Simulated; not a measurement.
**Stability checks on a candidate for ScAl2**

It was relaxed at this level from a Materials Project cell.

Level of theory: DFT PBE, scalar-relativistic, plane waves, PAW. Plane waves to 420 eV, a 10×10×10 mesh through Γ for the 6-atom cell and 0.10 eV Gaussian smearing; no spin polarisation.

```
Sc Al
1.0
     0.00000    3.79356    3.79356
     3.79356    0.00000    3.79356
     3.79356    3.79356    0.00000
Sc Al
2 4
Direct
  0.50000 0.50000 0.50000
  0.75000 0.75000 0.75000
  0.12500 0.12500 0.12500
  0.62500 0.12500 0.12500
  0.12500 0.62500 0.12500
  0.12500 0.12500 0.62500
```

Formation energies are uncorrected and refer to the elements' standard structures at the same level.

Task: These tests were run: energy against the elements; random kick, then relaxation without symmetry; phonons on a 2×2×2 q mesh; elastic tensor. What do they show?

Result:

| test | result |
| --- | --- |
| energy against the elements | −0.48 eV/atom |
| random kick, then relaxation without symmetry | returns |
| phonons on a 2×2×2 q mesh | no imaginary mode on the mesh |
| elastic tensor | least eigenvalue 66 GPa |

It fails none of these tests. Competing phases weren't compared here.

The kick test ran on a coarse mesh. The run for the phonons used a 10×10×10 k mesh and Fermi–Dirac smearing of 0.15 eV. The run for the elastic tensor used a 10×10×10 k mesh and Fermi–Dirac smearing of 0.15 eV.

Wall-clock times, where recorded: PBE single point (2 runs, 6 atoms), 0.81 to 2.7 s each; PBE cell relaxation (6 atoms), 14 s; PBE elastic-constant run (6 atoms), 1.9 min; PBE phonon run, 13 min. They ran on one thread of Intel Xeon 6975P-C (Granite Rapids). The times give a sense of scale, and aren't a controlled comparison. The hosts were shared with other jobs. The program was a development build.
